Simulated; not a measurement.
# Mg$_{3}$As$_{2}$: pressure against volume

Mg$_{3}$As$_{2}$, P-3m1, a = 4.260 Å, c = 6.737 Å. The structure is a COD entry; whether it is the stable form wasn't checked. The program: r2SCAN, PAW, 500 eV, Γ-centred 9×9×4 mesh on 5 atoms, Gaussian smearing 0.02 eV; no spin polarisation. Shape and atoms are relaxed at each volume; pressure is positive in compression.

```tsv
V (Å³/atom)	P (GPa)
19.909	4.07
20.544	?
21.179	-0.01
21.815	-1.63
22.450	-3.01
```

Q: Take V0 = 21.179 Å³/atom, count pressures from its P0 = -0.01 GPa, fit the third-order Birch–Murnaghan form to the other rows, and predict the missing pressure.

A: With the Eulerian strain f = ½[(V0/V)^(2/3) − 1] and y = (P − P0)/[3f(1 + 2f)^(5/2)], the form is the line y = B0 + 1.5 B0 (B0′ − 4) f. Rows (f, y): 0.02104, 58.3; -0.00977, 58.1; -0.01905, 57.8. Means f = -0.002593, y = 58.067; Σ(Δf)² = 0.0008809, ΣΔfΔy = 0.009664; the slope is their ratio. y = 58.10 + 10.97 f GPa, so B0 = 58.1 GPa and B0′ = 4 + 2 × (10.97)/(3 × 58.10) = 4.13. At V = 20.544, f = 0.01025, y = 58.21 and P = 1.87 GPa. The run gave 1.88 GPa, so the fit is 0.01 GPa too low, a small miss on the scale of the series.

Cost: 5 runs of about 4.5 core-minutes in all, on Intel Xeon Platinum 8488C (Sapphire Rapids) (shared hosts).